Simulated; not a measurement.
# LaNi4B (P6/mmm): how the settings move a single-point run

How sensitive is a single-point run of LaNi4B (P6/mmm) to its settings? A reference run comes first, then five runs with altered input.

Method: reference: DFT PBE, scalar-relativistic, plane waves, PAW.

1 further run of the same task is left out (set aside as unsound or not needed).

## Step 1: Starting point

Symmetry: P6/mmm, No. 191, hexagonal system. Conventional cell: a = 5.107 Å, b = 5.107 Å, c = 7.015 Å, α = 90.00°, β = 90.00°, γ = 120.00°. Around La (site symmetry 6/mmm) lie 12 Ni at 2.93 Å and 6 B at 2.95 Å. La (site symmetry 6/mmm) is surrounded by 18 Ni at 2.95 to 3.29 Å. Around Ni (site symmetry 2mm) lie 2 B at 2.06 Å. Ni (site symmetry -6m2) has 6 Ni at 2.54 Å as nearest neighbours. Around B (site symmetry -6m2) lie 6 Ni at 2.06 Å and 3 La at 2.95 Å.

As a file:

```
CELL_PARAMETERS angstrom
5.10663 0.00000 0.00000
-2.55331 4.42247 0.00000
0.00000 0.00000 7.01468
ATOMIC_POSITIONS crystal
La 0.00000 0.00000 0.50000
La 0.00000 0.00000 0.00000
Ni 0.50000 0.00000 0.29512
Ni 0.50000 0.50000 0.29512
Ni 0.00000 0.50000 0.29512
Ni 0.00000 0.50000 0.70488
Ni 0.50000 0.50000 0.70488
Ni 0.50000 0.00000 0.70488
Ni 0.33333 0.66667 0.00000
Ni 0.66667 0.33333 0.00000
B 0.33333 0.66667 0.50000
B 0.66667 0.33333 0.50000
```

## Step 2: The reference run

The input, input.yaml:

```yaml
crystal:
  lattice:
    - [5.10662659, 0.0, 0.0]
    - [-2.553313295, 4.4224683545, 0.0]
    - [0.0, 0.0, 7.0146848962]
  atoms:
    - { symbol: La, position: [0.0, 0.0, 0.5] }
    - { symbol: La, position: [0.0, 0.0, 0.0] }
    - { symbol: Ni, position: [0.5, 0.0, 0.2951188417], spin: 0.05 }
    - { symbol: Ni, position: [0.5, 0.5, 0.2951188417], spin: 0.05 }
    - { symbol: Ni, position: [0.0, 0.5, 0.2951188417], spin: 0.05 }
    - { symbol: Ni, position: [0.0, 0.5, 0.7048811583], spin: 0.05 }
    - { symbol: Ni, position: [0.5, 0.5, 0.7048811583], spin: 0.05 }
    - { symbol: Ni, position: [0.5, 0.0, 0.7048811583], spin: 0.05 }
    - { symbol: Ni, position: [0.3333333333, 0.6666666667, 0.0], spin: 0.05 }
    - { symbol: Ni, position: [0.6666666667, 0.3333333333, 0.0], spin: 0.05 }
    - { symbol: B, position: [0.3333333333, 0.6666666667, 0.5] }
    - { symbol: B, position: [0.6666666667, 0.3333333333, 0.5] }
basis:
  ecutwfc: 420
  ecutrho_ratio: 4
kpoints:
  mp_grid: { grid: [6, 6, 4] }
  band_path:
    path:
      - [[0.0, 0.0, 0.0], [0.5, 0.0, 0.0], [0.33333333, 0.33333333, 0.0], [0.0, 0.0, 0.0], [0.0, 0.0, 0.5], [0.5, 0.0, 0.5], [0.33333333, 0.33333333, 0.5], [0.0, 0.0, 0.5]]
      - [[0.5, 0.0, 0.5], [0.5, 0.0, 0.0]]
      - [[0.33333333, 0.33333333, 0.5], [0.33333333, 0.33333333, 0.0]]
    npoints: 10
hamiltonian:
  xc: pbe
scf:
  occupations: { method: gaussian, width: 0.05 }
  lower_state_search: "off"
  n_extra_bands: 59
output:
  forces: true
  stress: true
  eigenvalues: true
  populations: true
  hubbard: { sites: [{ species: La, l: f }] }
  dos: { projected: true, de: 0.02, nscf_kmesh: { grid: [9, 9, 6] } }
  bader: false
  write_density: true
  write_potential: true
  elf: true
  volumetric_format: npy
magnetization:
  spin_polarized: true
checkpoint:
  read: start.run
  write: ck
  compress: false
  write_wavefunctions: false
  write_every: 100000
```

On the command line:

```bash
$ dft run input.yaml --threads 4 --pin off --max-ram 8192MiB --backend cpu --events-out ev --progress --plain --runs-dir out
```

Excerpt of the output:

```text
[...]
Basis set: ecut = 420 eV, 3113 PW (Γ), exchange–correlation on 72×72×96 points (8 copies of the dense FFT grid, shifted against one another)
[...]
Magnetic group: BNS 191.233 (UNI 1463), of the structure as read, at distance tolerance 5.4e-5 Å
k-points: 21 of 144
[...]
SCF iter   1: F=—  HF=-59534.779889 eV  |F-HF|=—  |Δ(HF+E_count)|=         —  Δρ=4.84e-7 (↑4.84e-7 ↓4.82e-7)  dr2=1.04e-9  dr2_m=3.68e-15  M=0.000 μB ∫|m|=0.000 μB  β_m=0.30  ethr=1.04e-8  ⟨swp⟩=4.2  Hψ=44418  notcnv=0
preconditioner: auto → Kerker (q_TF=auto, 2.766 Å⁻¹)  [metal: Δε(μ)=0.051 eV  Ē_g=11.804 eV  σ=0.050 eV  W_gap=0.49  n_scr=54 (ndim 8)  ℏωp=30.1 eV  f_vac=0.000  D(μ)=3.27/eV (n_scr^D=22)]
[...]
SCF iter   2: F=-59534.779885 eV  HF=-59534.779885 eV  |F-HF|=2.20e-9  |Δ(HF+E_count)|=   3.42e-6  Δρ=7.09e-7 (↑7.09e-7 ↓7.09e-7)  dr2=2.15e-9  dr2_m=1.73e-16  M=0.000 μB ∫|m|=0.000 μB  ethr=1.00e-12  ⟨swp⟩=12.7  Hψ=34222  notcnv=0
[...]
SCF converged after 2 iterations
Magnetization: 0.0000 μB (86.0000 up, 86.0000 down)
[...]
Free energy (F): -59534.779885 eV
[...]
E sigma→0 (E₀):  -59534.777844 eV
[...]
Fermi energy:    16.113513 eV
[...]
  P = ⅓ Tr σ = 0.0257 GPa (0.257 kbar)
[...]
```

Run time: 45 s. Hardware: 4 threads of Intel Xeon 6975P-C (Granite Rapids), shared host; peak memory 2.4 GiB.

## Step 3: Changing settings: hubbard.sites [{species: La, l: f, u_eff: 4.0}], hubbard.double_counting fll, lower_state_search left out

The input, input.yaml:

```yaml
crystal:
  lattice:
    - [5.106626589953, 0.0, 0.0]
    - [-2.553313294977, 4.422468354541, 0.0]
    - [0.0, 0.0, 7.0146848962]
  atoms:
    - { symbol: La, position: [0.0, 0.0, 0.5] }
    - { symbol: La, position: [0.0, 0.0, 0.0] }
    - { symbol: Ni, position: [0.5, 0.0, 0.2951188417], spin: 0.8 }
    - { symbol: Ni, position: [0.5, 0.5, 0.2951188417], spin: 0.8 }
    - { symbol: Ni, position: [0.0, 0.5, 0.2951188417], spin: 0.8 }
    - { symbol: Ni, position: [0.0, 0.5, 0.7048811583], spin: 0.8 }
    - { symbol: Ni, position: [0.5, 0.5, 0.7048811583], spin: 0.8 }
    - { symbol: Ni, position: [0.5, 0.0, 0.7048811583], spin: 0.8 }
    - { symbol: Ni, position: [0.3333333333333, 0.6666666666667, 0.0], spin: 0.8 }
    - { symbol: Ni, position: [0.6666666666667, 0.3333333333333, 0.0], spin: 0.8 }
    - { symbol: B, position: [0.3333333333333, 0.6666666666667, 0.5] }
    - { symbol: B, position: [0.6666666666667, 0.3333333333333, 0.5] }
basis:
  ecutwfc: 420
  ecutrho_ratio: 4
kpoints:
  mp_grid: { grid: [6, 6, 4] }
hamiltonian:
  xc: pbe
  hubbard: { sites: [{ species: La, l: f, u_eff: 4.0 }], double_counting: fll }
scf:
  occupations: { method: gaussian, width: 0.05 }
output:
  forces: true
  stress: true
magnetization:
  spin_polarized: true
```

On the command line:

```bash
$ dft run input.yaml --threads 4 --pin off --max-ram 8192MiB --backend cpu --events-out ev --progress --plain --runs-dir out
```

The program printed, shortened:

```text
Warning: RAYON_NUM_THREADS=4 ignored (pool sized by the plan → 4); use --threads N
La: projections on atomic orbitals take those of the free atom [Kr 4d10] 4f0 5s2 5p6 5d1 6s2, of charge +0.00 (hamiltonian.pseudopotentials.projection_atoms); the dataset's partial waves leave at most 1.9e-5 of an orbital's norm unspanned inside its sphere
Ni: projections on atomic orbitals take those of the free atom [Ne] 3s2 3p6 3d8 4s2, of charge +0.00 (hamiltonian.pseudopotentials.projection_atoms); the dataset's partial waves leave at most 1.6e-6 of an orbital's norm unspanned inside its sphere
B: projections on atomic orbitals take those of the free atom [He] 2s2 2p1, of charge +0.00 (hamiltonian.pseudopotentials.projection_atoms); the dataset's partial waves leave at most 3.0e-9 of an orbital's norm unspanned inside its sphere
[...]
Pseudopotentials: kind: paw
Pseudopotential: La, paw, valence charge 11, recommended cutoff 420 eV (normal), La.paw
Pseudopotential: Ni, paw, valence charge 18, recommended cutoff 420 eV (normal), Ni.paw
Pseudopotential: B, paw, valence charge 3, recommended cutoff 420 eV (normal), B.paw
Functional definition: PBE
[...]
Crystal: 12 atoms, lattice volume = 158.419 Å³
Basis set: ecut = 420 eV, 3113 PW (Γ), exchange–correlation on 72×72×96 points (8 copies of the dense FFT grid, shifted against one another)
Bands: 108, of which v1, the nominal top of the filled ones, is band 86 counted from 1 (85 counted from 0)
Symmetry: 24 space group operations
Space group: P6/mmm (ITA 191), of the structure as read, at distance tolerance 5.4e-5 Å
[...]
spin-set hold released at iteration 9 (site moments contracting): the magnetisation degrees of freedom join the quasi-Newton model from the next iteration; the mixer history was flushed
[...]
SCF iter  20: F=-59533.926729 eV  HF=-59533.926729 eV  |F-HF|=1.67e-9  |Δ(HF+E_count)|=   1.67e-9  Δρ=6.82e-7 (↑5.28e-7 ↓6.82e-7)  dr2=1.74e-9  dr2_m=7.76e-11  M=0.000 μB ∫|m|=0.000 μB  ethr=1.00e-12  ⟨swp⟩=2.0  Hψ=11070  notcnv=0
[...]
WARN: the starting moments were not kept: the SCF closed with an absolute magnetisation of 3.3e-5 μB, where they sum to 6.4 μB in size (8 sites). That is at most 0.1 of that sum. Measured as dr2_m measures the in/out step, that magnetisation stands 1.2e-10 eV from none, at or under the [...]
SCF converged after 20 iterations
Magnetization: 0.0000 μB (86.0000 up, 86.0000 down)
Absolute magnetization: 0.0000 μB (∫|ρ↑−ρ↓|, with the PAW one-centre terms)
Spin contamination: 0.0000 ħ² per cell (⟨S²⟩ above its minimum at these occupations)
[...]
Free energy (F): -59533.926729 eV
[...]
E sigma→0 (E₀):  -59533.924505 eV
Entropy (-TS):   -0.004449 eV (-0.371 meV/atom)
Fermi energy:    16.163799 eV
[...]
--- Forces (eV/Å), atoms counted from 1 ---
  atom   1  La     0.00000000    -0.00000000     0.00000000
  atom   2  La     0.00000000     0.00000000     0.00000000
  atom   3  Ni     0.00000000     0.00000000    -0.01409546
  atom   4  Ni     0.00000000     0.00000000    -0.01409546
  atom   5  Ni     0.00000000    -0.00000000    -0.01409546
  atom   6  Ni     0.00000000     0.00000000     0.01409546
  atom   7  Ni     0.00000000    -0.00000000     0.01409546
  atom   8  Ni    -0.00000000     0.00000000     0.01409546
[...]
--- Stress (GPa, compression-positive) ---
        1.534852      -0.000000       0.000000
        0.000000       1.534852       0.000000
        0.000000       0.000000       0.959253
  P = ⅓ Tr σ = 1.3430 GPa (13.430 kbar)
Occupation matrices written to <dir>
```

Run time: 18 s. Hardware: 4 threads of Intel Xeon 6975P-C (Granite Rapids), shared host; peak memory 1.3 GiB.

Changing the Hubbard U and search for lower states moves the energy by +71.1 meV/atom, and the pressure goes from 0.0 to 1.3 GPa. The U term adds an energy of its own, so the shift says nothing about which run is better.

## Step 4: Changed: mixing.algorithm msr1, mixing.beta 0.3, preconditioner ldos, lower_state_search left out

The input, input.yaml:

```yaml
crystal:
  lattice:
    - [5.106626589953, 0.0, 0.0]
    - [-2.553313294977, 4.422468354541, 0.0]
    - [0.0, 0.0, 7.0146848962]
  atoms:
    - { symbol: La, position: [0.0, 0.0, 0.5] }
    - { symbol: La, position: [0.0, 0.0, 0.0] }
    - { symbol: Ni, position: [0.5, 0.0, 0.2951188417], spin: 0.8 }
    - { symbol: Ni, position: [0.5, 0.5, 0.2951188417], spin: 0.8 }
    - { symbol: Ni, position: [0.0, 0.5, 0.2951188417], spin: 0.8 }
    - { symbol: Ni, position: [0.0, 0.5, 0.7048811583], spin: 0.8 }
    - { symbol: Ni, position: [0.5, 0.5, 0.7048811583], spin: 0.8 }
    - { symbol: Ni, position: [0.5, 0.0, 0.7048811583], spin: 0.8 }
    - { symbol: Ni, position: [0.3333333333333, 0.6666666666667, 0.0], spin: 0.8 }
    - { symbol: Ni, position: [0.6666666666667, 0.3333333333333, 0.0], spin: 0.8 }
    - { symbol: B, position: [0.3333333333333, 0.6666666666667, 0.5] }
    - { symbol: B, position: [0.6666666666667, 0.3333333333333, 0.5] }
basis:
  ecutwfc: 420
  ecutrho_ratio: 4
kpoints:
  mp_grid: { grid: [6, 6, 4] }
hamiltonian:
  xc: pbe
scf:
  occupations: { method: gaussian, width: 0.05 }
  mixing: { algorithm: msr1, beta: 0.3, preconditioner: ldos }
output:
  forces: true
  stress: true
magnetization:
  spin_polarized: true
```

On the command line:

```bash
$ dft run input.yaml --threads 4 --pin off --max-ram 8192MiB --backend cpu --events-out ev --progress --plain --runs-dir out
```

The program printed, shortened:

```text
Warning: RAYON_NUM_THREADS=4 ignored (pool sized by the plan → 4); use --threads N
[...]
[... 5 set-up lines as earlier in the session ...]
[...]
Crystal: 12 atoms, lattice volume = 158.419 Å³
Basis set: ecut = 420 eV, 3113 PW (Γ), exchange–correlation on 72×72×96 points (8 copies of the dense FFT grid, shifted against one another)
Bands: 108, of which v1, the nominal top of the filled ones, is band 86 counted from 1 (85 counted from 0)
[... 2 set-up lines as earlier in the session ...]
Magnetic group: BNS 191.233 (UNI 1463), of the structure as read, at distance tolerance 5.4e-5 Å
k-points: 21 of 144
[...]
Starting moments: Σ|m| = 6.4 μB on 8 of 12 sites
[...]
WARN: the starting moments were not kept: the SCF closed with an absolute magnetisation of 4.2e-5 μB, where they sum to 6.4 μB in size (8 sites). That is at most 0.1 of that sum. Measured as dr2_m measures the in/out step, that magnetisation stands 1.7e-10 eV from none, at or under the [...]
SCF converged after 14 iterations
Magnetization: -0.0000 μB (86.0000 up, 86.0000 down)
Absolute magnetization: 0.0000 μB (∫|ρ↑−ρ↓|, with the PAW one-centre terms)
Spin contamination: 0.0000 ħ² per cell (⟨S²⟩ above its minimum at these occupations)
[...]
Free energy (F): -59534.779885 eV
[...]
E sigma→0 (E₀):  -59534.777844 eV
Entropy (-TS):   -0.004082 eV (-0.340 meV/atom)
Fermi energy:    16.113519 eV
[...]
--- Forces (eV/Å), atoms counted from 1 ---
  atom   1  La    -0.00000000     0.00000000     0.00000000
  atom   2  La     0.00000000    -0.00000000     0.00000000
  atom   3  Ni     0.00000000    -0.00000000    -0.00059971
  atom   4  Ni    -0.00000000     0.00000000    -0.00059971
  atom   5  Ni    -0.00000000    -0.00000000    -0.00059971
  atom   6  Ni     0.00000000     0.00000000     0.00059971
  atom   7  Ni     0.00000000    -0.00000000     0.00059971
  atom   8  Ni    -0.00000000    -0.00000000     0.00059971
[...]
--- Stress (GPa, compression-positive) ---
        0.034691      -0.000000       0.000000
        0.000000       0.034691       0.000000
        0.000000       0.000000       0.007570
  P = ⅓ Tr σ = 0.0257 GPa (0.257 kbar)
```

Wall time 16 s (4 threads of Intel Xeon 6975P-C (Granite Rapids), shared host); peak memory 1.1 GiB.

The changed input (mixing and search for lower states) leaves the energy the same to the digits printed.

(Part 1 of 2 ends here.)
